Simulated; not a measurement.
The system is CSO.

```
CELL_PARAMETERS angstrom
3.29399 1.90179 2.02352
-3.29399 1.90179 2.02352
0.00000 -3.80357 2.02352
ATOMIC_POSITIONS crystal
S 0.54100 0.54100 0.54100
O 0.99149 0.99149 0.99149
C 0.79770 0.79770 0.79770
```

The cell comes from a database or a generator and needn't be the stable form of this composition.

Base run:

* Program: an electronic-structure code
* Functional: LDA
* Potentials or basis: all-electron LAPW, scalar-relativistic
* Cutoff: 791 eV
* Density cutoff: 3163 eV
* Basis error allowed: 0.002 eV/atom
* k mesh: 7 × 7 × 7
* Occupations: fermi-dirac, width 0.05 eV
* Spin: no spin polarisation

Its results: band gap on the k mesh 4.78 eV, indirect (least direct gap 4.92 eV); pressure -2.3 GPa; largest force 1.360 eV/Å.

Task: After a change of settings the same cell gave: band gap on the k mesh 5.37 eV, indirect (least direct gap 5.50 eV); pressure -1.8 GPa; largest force 1.622 eV/Å. Which change was it?
A. functional from LDA to PBEsol; potentials or basis from all-electron LAPW, scalar-relativistic to all-electron PAW datasets made for the crystal
B. functional from LDA to PBEsol
C. functional from LDA to r2SCAN
D. functional from LDA to PBEsol; potentials or basis from all-electron LAPW, scalar-relativistic to all-electron LAPW, non-relativistic

Result: C.

r2SCAN gives the wider gap, since meta-GGAs in the generalised Kohn-Sham scheme recover part of the derivative discontinuity.

Caveats: forces of over 1 eV/Å show positions far from the minimum, so gaps and moduli don't describe the material at rest.

Not every run made on this cell is shown here.

Wall-clock times with 3 atoms in the input: LDA band structure, 77 s on 2 threads of Intel Xeon Platinum 8375C (Ice Lake); r2SCAN band structure, 2 min on 2 threads of Intel Xeon Platinum 8375C (Ice Lake); PBEsol band structure (3 runs), 2.7 to 3.4 min each on 2 threads of Intel Xeon at 2.5 GHz (Skylake/Cascade Lake). This isn't a like-for-like benchmark. The hosts were shared, so the times are rough. The program was a development build.
